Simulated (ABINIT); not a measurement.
WC:

```
W C
1.0
     0.00000    2.19268    2.19268
     2.19268    0.00000    2.19268
     2.19268    2.19268    0.00000
W C
1 1
Direct
  0.00000 0.00000 0.00000
  0.50000 0.50000 0.50000
```

Measurements of this composition are mostly on another form, of space group No. 187.

Base run:

* Program: ABINIT 10.8.3 (patched build)
* Functional: PBEsol
* Potentials or basis: PseudoDojo NC SR PBEsol v0.4.1 standard
* Cutoff: 1116 eV
* k mesh: 10 × 10 × 10
* Occupations: fermi-dirac, width 0.05 eV
* Spin: no spin polarisation

Its results: band gap on the k mesh none (metal or under the smearing width); pressure -9.9 GPa.

**Question.** The run is repeated on the same cell with these changes: functional from PBEsol to PBE; potentials or basis from PseudoDojo NC SR PBEsol v0.4.1 standard to JTH PAW PBE v2.0; cutoff from 1116 eV to 517 eV. What comes out?

**Answer.** Band gap on the k mesh none (metal or under the smearing width); pressure -0.9 GPa.

Wall times with 2 atoms in the input: PBE single point, 18 s; PBEsol single point, 35 s. They ran on one thread of Arm Neoverse V2. Launch command: `abinit run.abi > log 2>&1`. This isn't a like-for-like benchmark. The hosts were shared with other jobs.
